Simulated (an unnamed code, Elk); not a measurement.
**CuPd: Fourier components of the all-electron density**

```
Cu Pd
1.0
     2.98800    0.00000    0.00000
     0.00000    2.98800    0.00000
     0.00000    0.00000    2.98800
Cu Pd
1 1
Direct
  0.00000 0.00000 0.00000
  0.50000 0.50000 0.50000
```

Atoms are numbered in the order listed.

The cell is COD entry 9008813, as deposited and not checked against the literature; nothing was relaxed.

Spin polarisation is left out, and whether a magnetic state lies lower isn't shown here.

Theory: DFT, PBE, all-electron APW+lo, Dirac cores, scalar-relativistic bands (Elk 11.2.3 with local patches).

The runs use a Γ-centred 10×10×10 k mesh, Fermi–Dirac smearing of 0.0544 eV, R·Kmax = 8 on the mean sphere radius, lmax = 10, no spin polarisation; the unnamed code's LAPW agrees with Elk's plain run of this crystal in finding no gap (where the two part, Elk's levels and gaps are left out).

|F| is in electrons for the cell listed above (2 atoms), for atoms at rest (no thermal factor, no anomalous dispersion); h k l refer to that cell's reciprocal vectors, one member of each set of equal d and |F|.

```csv
h k l,count,d (Å),sin θ/λ (1/Å),F modulus (e)
1 0 0,6,2.9880,0.167,14.44
0 1 -1,12,2.1128,0.237,56.65
1 1 -1,8,1.7251,0.290,11.98
2 0 0,6,1.4940,0.335,48.28
1 0 2,24,1.3363,0.374,10.87
1 1 2,24,1.2198,0.410,?
0 2 -2,12,1.0564,0.473,38.94
1 2 -2,24,0.9960,0.502,9.99
0 3 0,6,0.9960,0.502,9.97
3 0 -1,24,0.9449,0.529,35.98
3 1 1,24,0.9009,0.555,9.79
2 -2 2,8,0.8626,0.580,?
2 3 0,24,0.8287,0.603,9.66
1 -2 -3,48,0.7986,0.626,31.76
0 4 0,6,0.7470,0.669,30.25
2 -2 -3,24,0.7247,0.690,9.42
4 0 1,24,0.7247,0.690,9.40
4 1 -1,24,0.7043,0.710,28.92
3 3 0,12,0.7043,0.710,28.90
3 3 1,24,0.6855,0.729,?
```

Problem. Fill in the row 2 -2 2.

Solution. |F| = 33.63 e.

Problem. Fill in the row 3 3 1.

Solution. |F| = 9.29 e.

Problem. Fill in the row 1 1 2.

Solution. |F| = 42.85 e.

Problem. What is F(000)?

Solution. The number of electrons in the cell, 75.

Wall time with 2 atoms in the input: unnamed code, 60 s, on one thread (processor not recorded). The unnamed code was a development build.
